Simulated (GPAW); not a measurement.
# CrNi (P1) in GPAW: single point with PBE

Aim: the single point of CrNi with PBE.

Program: GPAW 26.7.0. These are calculated values, not measurements. Logs are shortened: lines on timing, memory, paths and dates and some standing lists are left out, and cuts for length are marked. The log counts tension as positive stress, the text compression.

### 1 The cell of the first run

The typed cell holds 2 atoms: a = 4.390 Å, b = 4.390 Å, c = 4.390 Å, α = 32.94°, β = 32.94°, γ = 32.94°.

The cell comes from a database or a generator and needn't be the stable form of this composition.

### 2 Single point, PBE, collinear spin, ferromagnetic start (atoms moved at random, drawn with an rms of 0.05 Å)

File run.py:

```python
from ase.dft.bandgap import bandgap
from ase.io import read, write
from ase.units import GPa
from gpaw import GPAW, PW

atoms = read('CrNi.xyz')
atoms.set_initial_magnetic_moments([1.0, 3.0])

calc = GPAW(mode=PW(600),
            xc='PBE',
            kpts={'size': (12, 12, 12), 'gamma': True},
            occupations={'name': 'fermi-dirac', 'width': 0.05},
            nbands=23,
            convergence={'density': 1e-05, 'energy': 1e-05},
            maxiter=150,
            txt='gpaw.txt')
atoms.calc = calc
energy = atoms.get_potential_energy()
forces = atoms.get_forces()
stress = atoms.get_stress()
calc.write('gs.gpw')
write('result.traj', atoms)
print(f'Energy: {energy:.6f} eV')
print('Forces (eV/A):')
print(forces.round(4))
print('Stress (GPa):', (stress / GPa).round(3))
print('Moments:', calc.get_magnetic_moments().round(3))
print('Fermi level:', round(calc.get_fermi_level(), 4), 'eV')
print(f'Gap: {bandgap(calc)[0]:.4f} eV, direct: {bandgap(calc, direct=True)[0]:.4f} eV')
```

File CrNi.xyz:

```xyz
2
Lattice="1.2444927944 0.7185082499 4.1478027932 -1.2444927944 0.7185082499 4.1478027932 0.0000000000 -1.4370164997 4.1478027932" Properties=species:S:1:pos:R:3 pbc="T T T"
Ni     0.0025885450     -0.0014715048      6.2314017527
Cr    -0.0144510503      0.0012688856     -0.0025426031
```

Potentials or basis: GPAW PAW data sets (gpaw-data 1.2.1), pw.

Run with:

```bash
OMP_NUM_THREADS=1 python run.py
```

gpaw.txt:

```text
__  _  _
 | _ |_)|_||  |
 |__||  | ||/\| - 26.7.0

Input parameters:
  mode=PW(ecut=600.0),
  convergence={'density': 1e-05, 'energy': 1e-05},
  kpts=MonkhorstPack(size=(12, 12, 12), gamma=True),
  maxiter=150,
  nbands=23,
  occupations=Occupations(name='fermi-dirac', width=0.05),
  xc=XC(name='PBE')

Diagonalizing LCAO Hamiltonian
Converting LCAO to pw mode

       Ni

       Cr

Atoms  # Å, Bohr magnetons
|   | symbol |         x |         y |         z |    initial magnetic moments |
|---|--------|-----------|-----------|-----------|-----------------------------|
| 0 |     Ni |  0.002589 | -0.001472 |  6.231402 | ( 0.0000,  0.0000,  1.0000) |
| 1 |     Cr | -0.014451 |  0.001269 | -0.002543 | ( 0.0000,  0.0000,  3.0000) |

Unit cell  # Å
| periodic |         x |         y |        z |  lengths |    angles |
|----------|-----------|-----------|----------|----------|-----------|
|      yes |  1.244493 |  0.718508 | 4.147803 | 4.389679 | 32.938924 |
|      yes | -1.244493 |  0.718508 | 4.147803 | 4.389679 | 32.938924 |
|      yes |  0.000000 | -1.437016 | 4.147803 | 4.389679 | 32.938924 |

Number of symmetries: 1
Symmetry operations  # r_c * U_cc + t_c -> r_c
|   | kind |            matrix            |
|---|------|------------------------------|
| 0 |  E   |  1, 0, 0,  0, 1, 0,  0, 0, 1 |

BZ-sampling:
  Number of BZ points: 1728
  Number of IBZ points: 868

  Monkhorst-Pack size: [12, 12, 12]
  Monkhorst-Pack shift: [0.041666666666666664, 0.041666666666666664, 0.041666666666666664]

K-points  # in reciprocal-cell coordinates
|     |                                coordinates |     weight |
|-----|--------------------------------------------|------------|
|   0 | ( -0.00000000,  -0.00000000,  -0.00000000) | 0.00057870 |
|   1 | ( -0.00000000,  -0.00000000,   0.08333333) | 0.00115741 |
|   2 | ( -0.00000000,  -0.00000000,   0.16666667) | 0.00115741 |
|   3 | ( -0.00000000,  -0.00000000,   0.25000000) | 0.00115741 |
|   4 | ( -0.00000000,  -0.00000000,   0.33333333) | 0.00115741 |
|   5 | ( -0.00000000,  -0.00000000,   0.41666667) | 0.00115741 |
|   6 | ( -0.00000000,  -0.00000000,   0.50000000) | 0.00057870 |
|   7 | ( -0.00000000,   0.08333333,  -0.41666667) | 0.00115741 |
|   8 | ( -0.00000000,   0.08333333,  -0.33333333) | 0.00115741 |
|   9 | ( -0.00000000,   0.08333333,  -0.25000000) | 0.00115741 |
| ... |                                            |            |
| 867 | (  0.50000000,   0.50000000,   0.50000000) | 0.00057870 |

Plane wave coefficients: 758
Cutoff: 600.0 eV

Spin-components: 2 (collinear spins)
Bands:           23
Projectors:      12
Spin-degeneracy: 1
Datatype:        complex128

Parallelization:
  kpt:    1
  domain: 1
  band:   1

Density:
  Valence electrons: 22.0
  Components: 2
  Grid points: [25 25 25]
  Charge: 0.0  # |e|

Potential:
  Grid points: [25 25 25]

species:
  Ni:
    name:    Nickel
    Z:       28.0
    valence: 16
    core:    12
    charge:  0.0  # [|e|]
    compensation charges:
      type: gauss
      rc: 0.36  # [Å]
      lmax: 2
    cutoffs:
      filter: 2.14  # [Å]
      core: 1.98  # [Å]
    projectors
    | kind |    occ | energy [eV] | rcut [Å] |
    |------|--------|-------------|----------|
    |   4s |  2.000 |      -5.642 |    1.164 |
    |   3p |  6.000 |     -71.394 |    1.207 |
    |   4p |  0.000 |      -1.226 |    1.207 |
    |   3d |  8.000 |      -8.875 |    1.138 |
    |    s |        |      21.570 |    1.164 |
    |    d |        |      18.337 |    1.138 |

    Using partial waves for Ni as LCAO basis

  Cr:
    name:    Chromium
    Z:       24.0
    valence: 6
    core:    18
    charge:  0.0  # [|e|]
    compensation charges:
      type: gauss
      rc: 0.35  # [Å]
      lmax: 2
    cutoffs:
      filter: 2.14  # [Å]
      core: 3.04  # [Å]
    projectors
    | kind |    occ | energy [eV] | rcut [Å] |
    |------|--------|-------------|----------|
    |   4s |  1.000 |      -4.007 |    1.164 |
    |   4p |  0.000 |      -0.989 |    1.217 |
    |   3d |  5.000 |      -2.913 |    1.111 |
    |    s |        |      23.205 |    1.164 |
    |    p |        |      26.223 |    1.217 |
    |    d |        |      24.299 |    1.111 |

    Using partial waves for Cr as LCAO basis

Reference energy: -69950.375897  # eV

eigensolver:
  PPCG
  Converge bands: occupied
  niter=2

density mixing:
  MSR1-Mixer
  Pratt-step length: 0.05
  Maximum mixing coefficient: 0.75
  Old densities: 10
  SVD Regularization: 0.005
  Good broyden scale: 1.0
  Trust region scale: 1.0
  Backstep threshold: 4.0
  History deletion threshold: 6.0
  Fourier metric: weight=20.0, sigma=0.015

occupation numbers:
  Fermi-Dirac:
    width: 0.0500  # eV

poisson solver:
  ecut: 4800.0  # eV

xc functional:
  name: PBE with 2 nearest neighbor stencil

convergence criteria:
- Maximum integral of absolute [dens]ity change: 1e-05 electrons / valence electron
- Maximum [total energy] change in last 3 cyles: 1e-05 eV / valence electron
- Maximum integral of absolute [eigenst]ate change: 4e-08 eV^2 / valence electron
maximum number of iterations: 150

SCF iterations
|iter     | |      energy | eigst |  dens |  magmom |
|---------|-|-------------|-------|-------|---------|
|iter:   1| |  -15.886580 | +0.20 |       |  +3.9930|
|iter:   2| |  -15.797491 | -2.10 | -0.91 |  +3.9084|
|iter:   3| |  -15.846108 | -3.32 | -0.95 |  +3.6822|
|iter:   4| |  -16.077264 | -2.31 | -1.02 |  +2.8554|
|iter:   5| |  -16.301575 | -2.54 | -1.20 |  +1.7829|
|iter:   6| |  -16.365347 | -3.03 | -1.47 |  +0.7958|
|iter:   7| |  -16.393669 | -3.39 | -1.77 |  +0.4397|
|iter:   8| |  -16.402907 | -3.15 | -1.76 |  +0.0075|
|iter:   9| |  -16.406052 | -3.59 | -2.03 |  -0.0416|
|iter:  10| |  -16.406370 | -4.72 | -2.45 |  +0.0170|
|iter:  11| |  -16.406444 | -5.38 | -2.82 |  +0.0258|
|iter:  12| |  -16.406459c| -5.86 | -3.10 |  +0.0211|
|iter:  13| |  -16.406473c| -6.19 | -3.42 |  +0.0149|
|iter:  14| |  -16.406482c| -6.45 | -3.61 |  +0.0056|
|iter:  15| |  -16.406486c| -6.63 | -3.88 |  -0.0027|
|iter:  16| |  -16.406485c| -7.87c| -4.29 |  -0.0005|
|iter:  17| |  -16.406486c| -7.97c| -4.60 |  -0.0001|
|iter:  18| |  -16.406486c| -8.34c| -5.18c|  -0.0001|

Converged in 18 steps
Energy contributions relative to reference atoms: (reference = -69950.375897)

Energy contributions:
  Kinetic:         -10.086186
  Coulomb:           5.940206
  Zero:              0.297943
  External:          0.000000
  Xc:              -12.545731
  Entropy:          -0.025435
  Spinorbit:         0.000000
  ----------------------------
  Free energy:     -16.419203
  Extrapolated:    -16.406486

dipole moment: (6.058888, -3.541102, 10.237561)  # |e|*Ang

Total magnetic moment: (0.000000, 0.000000, -0.000081)

Local magnetic moments
|        x |        y |         z |
|----------|----------|-----------|
| 0.000000 | 0.000000 | -0.000010 |  # Ni   0
| 0.000000 | 0.000000 | -0.000052 |  # Cr   1

Fermi level: 10.074
Eigenvalues  # (at kpt = [-0.000, -0.000, -0.000])
| band index |      eig [eV] | occ [0-1] |      eig [eV] | occ [0-1] |
|------------|---------------|-----------|---------------|-----------|
|          0 |       -53.972 |     1.000 |       -53.972 |     1.000 |
|        ... |               |           |               |           |
|          3 |         1.446 |     1.000 |         1.446 |     1.000 |
|          4 |         5.493 |     1.000 |         5.493 |     1.000 |
|          5 |         7.983 |     1.000 |         7.983 |     1.000 |
|          6 |         7.983 |     1.000 |         7.983 |     1.000 |
|          7 |         8.287 |     1.000 |         8.287 |     1.000 |
|          8 |         8.544 |     1.000 |         8.544 |     1.000 |
[... 8 lines left out ...]
|         17 |        20.304 |     0.000 |        20.304 |     0.000 |
|         18 |        20.304 |     0.000 |        20.304 |     0.000 |
|        ... |               |           |               |           |
|         22 |        34.748 |     0.000 |        34.748 |     0.000 |

No gap
No difference between direct/indirect transitions

Forces  # eV/Ang
|        x |        y |        z |
|----------|----------|----------|
| -0.03065 |  0.00495 | -0.10312 |  # Ni   0
|  0.03065 | -0.00495 |  0.10312 |  # Cr   1

Stress tensor  # eV/Ang^3
|         x |         y |         z |
|-----------|-----------|-----------|
| -0.006753 |  0.000109 | -0.000159 |
|  0.000109 | -0.006676 |  0.000074 |
| -0.000159 |  0.000074 | -0.029204 |

# Writing to gs.gpw (mode='')
```

stdout:

```text
<dir> UserWarning: The angles between your unit-cell vectors are 32.9, 32.9 and 32.9 degrees.  Results may be wrong!  Please Niggli-reduce your unit-cell so that the angles are closer to 90 degrees:

  from ase.build import niggli_reduce
  niggli_reduce(atoms)

  warnings.warn(
Energy: -16.406486 eV
Forces (eV/A):
[[-0.0306  0.0049 -0.1031]
 [ 0.0306 -0.0049  0.1031]]
Stress (GPa): [-1.082 -1.07  -4.679  0.012 -0.026  0.017]
Moments: [-0. -0.]
Fermi level: 10.0741 eV
Gap: 0.0000 eV, direct: 0.0000 eV
```

It took 16 min on 1 thread of INTEL XEON PLATINUM 8581C at 2.30GHz (Emerald Rapids), shared host; peak memory 0.82 GiB.

What came out:

```
Free energy            : -16.4192 eV
Pressure               : 2.3 GPa
Largest force          : 0.108 eV/Å
Band gap on the k mesh : none (metal or under the smearing width)
Net moment             : 0.00 μB per cell
```

Forces on the atoms (eV/Å):
```
Ni  -0.031  0.005 -0.103
Cr   0.031 -0.005  0.103
```

Caveat: the starting moments collapsed, and a magnetic state may lie lower; the stock nickel data set gives pressures a few GPa off other programs; the program warned that so skewed a cell can give wrong results.
